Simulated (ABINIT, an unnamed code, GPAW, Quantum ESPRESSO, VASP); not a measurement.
**Al3Au: 5 runs at one level of theory**

```
Au Al
1.0
    -2.02533    2.02533    4.05660
     2.02533   -2.02533    4.05660
     2.02533    2.02533   -4.05660
Au Al
1 3
Direct
  0.00708 0.99517 0.00214
  0.50900 0.50760 0.99975
  0.25261 0.75989 0.49439
  0.73829 0.24193 0.48663
```

The cell comes from a database or a generator and needn't be the stable form of this composition.

Atoms were shifted at random by some hundredths of an Å from the given cell, which wasn't relaxed again for these runs.

Alike in all runs: task single point; functional PBEsol; k mesh 9 × 9 × 9; occupations fermi-dirac, width 0.05 eV; no spin polarisation; no spin-orbit coupling. Pressure is positive in compression and, in plane waves, holds the error of the finite cutoff.

```csv
program and potentials,plane-wave cutoff (eV),notes,pressure (GPa),largest force (eV/Å),energy over the undisturbed cell (meV/atom)
"unnamed code, all-electron LAPW, scalar-relativistic",-,-,-2.41,0.276,-
"Quantum ESPRESSO, GBRV 1.5 PBEsol",612,5 valence electrons an atom on average,-2.55,0.275,4.19
"VASP, PBE PAW files Al, Au, 520 eV",520,potentials made for PBE; 5 valence electrons an atom on average,-2.48,0.278,-
"ABINIT, PseudoDojo NC SR PBEsol v0.4.1 standard",1034,7 valence electrons an atom on average,?,?,-
"GPAW, PAW data sets generated for this functional",600,5 valence electrons an atom on average; this data set often lies off other programs,-1.97,0.281,4.32
```

**Question.** Estimate from the other rows what the run with ABINIT, PseudoDojo NC SR PBEsol v0.4.1 standard gave.

**Answer.** Pressure -2.61 GPa; largest force 0.280 eV/Å. The other rows, which needn't bracket it: pressure -2.55 to -1.97; largest force 0.275 to 0.281; energy over the undisturbed cell 4.19 to 4.32.

Run times:

|  | unnamed code | Quantum ESPRESSO | VASP | ABINIT | GPAW |
| --- | --- | --- | --- | --- | --- |
| wall time | 55 s | - | - | - | - |
| run on | 2 threads | 2 cores (one MPI rank each) | 1 core | 1 thread | 1 thread |
| processor | AMD EPYC 9R45 (Zen 5) | Arm Neoverse V1 | Intel Xeon 6975P-C (Granite Rapids) | Arm Neoverse V1 | Arm Neoverse V2 |
| launch command | `dft run input.yaml --threads 2 --pin off --max-ram 8192MiB --backend cpu --events-out ev --progress --plain --runs-dir out` | `OMP_NUM_THREADS=1 mpirun -n 2 pw.x -nk 2 -in pw.in > pw.out` | `mpirun -np 1 vasp_std > vasp.out` | `abinit run.abi > log 2>&1` | `gpaw-setup -f PBEsol Al Au; OMP_NUM_THREADS=1 python run.py` |

Each time is that of a single run on a shared host, so it is rough. A time includes anything else that the run computed. The unnamed code was a development build. Quantum ESPRESSO was version 7.5.
